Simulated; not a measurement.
A run on Mo2N that went wrong

Intended: Mo2N, PBE, plane waves and PAW. The input:

```yaml
crystal:
  lattice:
    - [-2.1, 2.1, 4.0]
    - [2.1, -2.1, 4.0]
    - [2.1, 2.1, -4.0]
  atoms:
    - { symbol: Mo, position: [0.258, 0.258, 0.0] }
    - { symbol: Mo, position: [0.008, 0.508, 0.5] }
    - { symbol: Mo, position: [0.492, 0.992, 0.5] }
    - { symbol: Mo, position: [0.742, 0.742, 0.0] }
    - { symbol: "N", position: [0.0, 0.0, 0.0] }
    - { symbol: "N", position: [0.75, 0.25, 0.5] }
basis:
  ecutwfc: 420
kpoints:
  mp_grid: { grid: [12, 12, 12] }
hamiltonian:
  xc: pbe
scf:
  occupations: { method: gaussian, width: 0.1 }
  smearing: 0.1
output:
  forces: true
  stress: true
  eigenvalues: true
```

Command:

```bash
dft run input.yaml --threads 1 --pin off --max-ram 2560MiB --backend cpu --events-out ev --progress --plain --runs-dir out
```

From the log:

```text
Error: YAML parse error: error: line 21 column 3: unknown field `smearing`, expected one of max_iter, algorithm, n_extra_bands, self_checks, convergence, lower_state_search, omitted_lower_state_checks, lower_solution_reach, mixing, occupations, eigensolver, initial_density, exx
  --> <input>:21:3
   |
19 | scf:
20 |   occupations: { method: gaussian, width: 0.1 }
21 |   smearing: 0.1
   |   ^ unknown field `smearing`, expected one of max_iter, algorithm, n_extra_bands, self_checks, convergence, lower_state_search, omitted_lower_state_checks, lower_solution_reach, mixing, occupations, eigensolver, initial_density, exx
22 | output:
23 |   forces: true
   |
```

**Question.** Name the fault and the cure.

**Answer.** The fault is a key that the program doesn't know. The parser takes only the keys that it knows. The cure is the key removed, its setting being given under the right name.

The change to the input:

```diff
 scf:
-  smearing: 0.1
```

With the mended input the run converges and gives no gap, a pressure of 10.62 GPa.

The mended run took 37 s on 1 thread of Arm Neoverse V2 (shared host), peak memory 0.55 GiB.